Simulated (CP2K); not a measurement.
Crystal: HfS2.

```
CELL_PARAMETERS angstrom
3.63966 0.00000 0.00000
-1.81983 3.15204 0.00000
0.00000 0.00000 6.05556
ATOMIC_POSITIONS crystal
Hf 0.00000 0.00000 0.00000
S 0.33333 0.66667 0.23605
S 0.66667 0.33333 0.76395
```

The cell is a database's computed one.

Base run:

- Program: CP2K 2026.2
- Functional: OLYP
- Potentials or basis: POTENTIAL_UZH Hf GTH-PBE-q12, S GTH-PBE-q6; TZVP-MOLOPT-PBE-GTH basis
- Density cutoff: 9184 eV
- k mesh: 8 × 8 × 5
- Occupations: fermi-dirac, width 0.05 eV
- Spin: no spin polarisation

Its results: band gap on the k mesh 1.40 eV, indirect (least direct gap 2.10 eV); pressure 1.1 GPa; largest force 0.191 eV/Å.

Task: The run is repeated on the same cell with these changes: functional from OLYP to AM05. What comes out?

Result: Band gap on the k mesh 1.19 eV, indirect (least direct gap 1.90 eV); pressure -1.3 GPa; largest force 0.045 eV/Å.

AM05 binds more tightly than OLYP, so the same cell stands under less pressure.

Caveats: the potentials were made for another functional, which shifts forces and pressure; spin-orbit coupling is left out, which moves the levels of the heavy elements; an odd mesh through Γ misses points on the zone boundary, where band edges often lie; this functional lacks dispersion, which binds the layers, so the pressure and a relaxed spacing across them are unreliable; the basis of atomic orbitals isn't converged, which shifts pressures, moduli and gaps.

Wall-clock times with 3 atoms in the input: AM05 single point, 36 s; OLYP single point, 38 s. They ran on one thread of Arm Neoverse V1. Launch command: `OMP_NUM_THREADS=1 cp2k.psmp -i hfs2_scf.inp -o hfs2_scf.out`. This isn't a like-for-like benchmark. The hosts were shared with other jobs.
